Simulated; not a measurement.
# LiPt2 (Fd-3m): electronic heat capacity and spin susceptibility from the density of states

The calculation used DFT PBE, scalar-relativistic, plane waves, PAW.

Cutoff 420 eV; k points 8×8×8 on the computed 6-atom cell (Γ-centred); Gaussian smearing, width 0.10 eV; no spin polarisation.

Relaxed cell: Fd-3m, a = 7.438 Å, b = 7.438 Å, c = 7.438 Å, α = 90.00°, β = 90.00°, γ = 90.00°, 6 atoms in the primitive cell. Whether it is the stable form of this composition wasn't checked.

The density of states at the Fermi level is 2.248 states/eV in the cell of 6 atoms (2 formula units; both spins, tetrahedra on a 12×12×12 mesh).

Problem. What Sommerfeld coefficient and Pauli susceptibility does this give?

Solution. Per formula unit N(E_F) = 1.124 states/eV. γ = (π²/3) k_B² N(E_F) N_A = 2.357 mJ/(mol K²) per state/eV, so γ = 2.6 mJ/(mol K²), a mole of formula units. χ_P = μ_B² N(E_F) N_A = 3.23×10⁻⁵ emu/mol per state/eV gives 3.6×10⁻⁵ emu/mol. This is the bare band result: a measured γ of the same phase is as a rule larger by a factor 1 + λ from phonons and spin fluctuations, the spin part of χ is larger by the Stoner factor, and a measured χ also holds orbital and core terms. N(E_F) at one energy is sensitive to the mesh where the density of states has sharp peaks.

Spin-orbit coupling is left out, which matters for the bands of heavy elements.

Time and hardware: the PBE single point behind this (6 atoms in its input) took 64 s (wall time) on one thread (processor not recorded). The program was a development build.
